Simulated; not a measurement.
A crystal relaxed with r2SCAN+rVV10 in a PAW code has space group C2/m (No. 12) and a = 6.029 Å, b = 10.449 Å, c = 5.939 Å, β = 108.7°.

```
atom  site       x       y       z
  Ir    4g  0.5000  0.3334  0.0000
  Xx    8j  0.2474  0.3251  0.2301
  Xx    4i  0.7775  0.0000  0.7682
```

r2SCAN gives an indirect gap of 2.18 eV, from Y to k = (0.438, 0.438, -3/8); the least direct gap is 2.21 eV at Y. A second conduction valley, at Y, lies only 31 meV higher, so their order isn't settled. The HSE06 gap is indirect, 3.34 eV (Y to k = (0.438, 0.438, -3/8)), below the direct gap of 3.36 eV at Y. A second conduction valley, at Y, lies only 23 meV higher, so their order isn't settled. Meshes: r2SCAN 6×6×4, HSE06 4×4×4.

**Question.** Which element is Xx?
A. Br
B. H
C. Cl
D. I

**Answer.** C. Xx is Cl: IrCl3 (C2/m) from a database structure. Around Ir lie 6 Cl at 2.35 Å; around Cl lie 2 Ir at 2.35 Å.

Calculated for a static, non-magnetic cell.

No spin-orbit coupling is included; it can move band edges with weight on the heavy atoms by tenths of an eV.

Where an edge lies off the special points, it is a point of the mesh or the k point where a search put PBE's edge or least direct gap, reused for the other functionals, whose own edges may lie a little apart.

Coordinates of k points refer to the reciprocal vectors of the primitive cell of the runs.

The meshes of the hybrids are coarse, so their gaps aren't converged to the digits shown.

Time and hardware: 7 timed runs behind this (inputs of 8 atoms) took 9 s to 4.4 min of wall time each (median 19 s), on 4 threads of Intel Xeon Platinum 8259CL (Skylake/Cascade Lake). Of these: PBE band structure, 11 s; r2SCAN single point, 15 s; r2SCAN+rVV10 relaxation, 89 s; HSE06 single point, 3.6 min. This isn't a like-for-like benchmark. The hosts were shared, so the times are rough. The program was a development build.
